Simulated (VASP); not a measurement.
Set up this calculation in VASP 6.6.1, as the native input.

```
Task                    : density of states
Functional              : PBEsol
Potentials or basis     : VASP PAW PBE potentials, release 64 (B, Ru_pv)
Cutoff                  : 520 eV
k mesh                  : 12 × 8 × 10
Occupations             : gaussian, width 0.1 eV
Spin                    : no spin polarisation
k mesh for the DOS      : 18 × 12 × 15
Occupations for the DOS : tetrahedron
Further INCAR settings  : ALGO = Fast; EDIFF = 1e-07; NBANDS = 29
```

The system is B2Ru.

```
B Ru
1.0
     2.85303    0.00000    0.00000
     0.00000    4.62433    0.00000
     0.00000    0.00000    4.02317
B Ru
4 2
Cartesian
  0.0000 3.7164 1.4584
  0.0000 0.9079 1.4584
  1.4265 1.4042 2.5648
  1.4265 3.2201 2.5648
  0.0000 0.0000 3.4152
  1.4265 2.3122 0.6080
```

One way to write it, as run:

POSCAR

```
B2Ru                                    
1.0
    2.8530282641      0.0000000000      0.0000000000
    0.0000000000      4.6243337375      0.0000000000
    0.0000000000      0.0000000000      4.0231721434
  B               Ru            
     4     2
Direct
     0.0000000000000000    0.8036626445974875    0.3624897297927916
     0.0000000000000000    0.1963373554025125    0.3624897297927916
     0.5000000000000000    0.3036626445974875    0.6375102702072084
     0.5000000000000000    0.6963373554025125    0.6375102702072084
     0.0000000000000000    0.0000000000000000    0.8488754442665680
     0.5000000000000000    0.5000000000000000    0.1511245557334320
```

INCAR.step1

```
SYSTEM = B2Ru
PREC = Accurate
ENCUT = 520
EDIFF = 1E-7
ISMEAR = 0
SIGMA = 0.1
LREAL = .False.
LASPH = .True.
NELM = 80
ALGO = Fast
ISIF = 2
LWAVE = .False.
LCHARG = .True.
LMAXMIX = 4
GGA = PS
NBANDS = 29
KPAR = 4
```

KPOINTS.step1

```
regular mesh
0
Gamma
  12 8 10
  0 0 0
```

INCAR.step2

```
SYSTEM = B2Ru
PREC = Accurate
ENCUT = 520
EDIFF = 1E-7
ISMEAR = -5
SIGMA = 0.1
LREAL = .False.
LASPH = .True.
NELM = 80
ALGO = Fast
ISIF = 2
LWAVE = .False.
LCHARG = .False.
LMAXMIX = 4
GGA = PS
LORBIT = 10
NBANDS = 29
KPAR = 4
NEDOS = 1001
ICHARG = 11
```

KPOINTS.step2

```
regular mesh
0
Gamma
  18 12 15
  0 0 0
```

Potentials or basis: VASP PAW PBE potentials, release 64 (B, Ru_pv).

The run is started by

```sh
$ cat potpaw_PBE.64/B/POTCAR potpaw_PBE.64/Ru_pv/POTCAR > POTCAR
$ cp INCAR.step1 INCAR
$ cp KPOINTS.step1 KPOINTS
$ mpirun -np 4 vasp_std > vasp.out
$ cp INCAR.step2 INCAR
$ cp KPOINTS.step2 KPOINTS
$ mpirun -np 4 vasp_std > vasp.out
```

It gave:

* Valence electrons inside the program's atomic spheres: B 1.89; Ru 12.94

Run time: 4 min on 4 MPI ranks on Intel(R) Xeon(R) Platinum 8259CL CPU @ 2.50GHz (Skylake/Cascade Lake) (shared host), peak memory 0.73 GiB a rank.
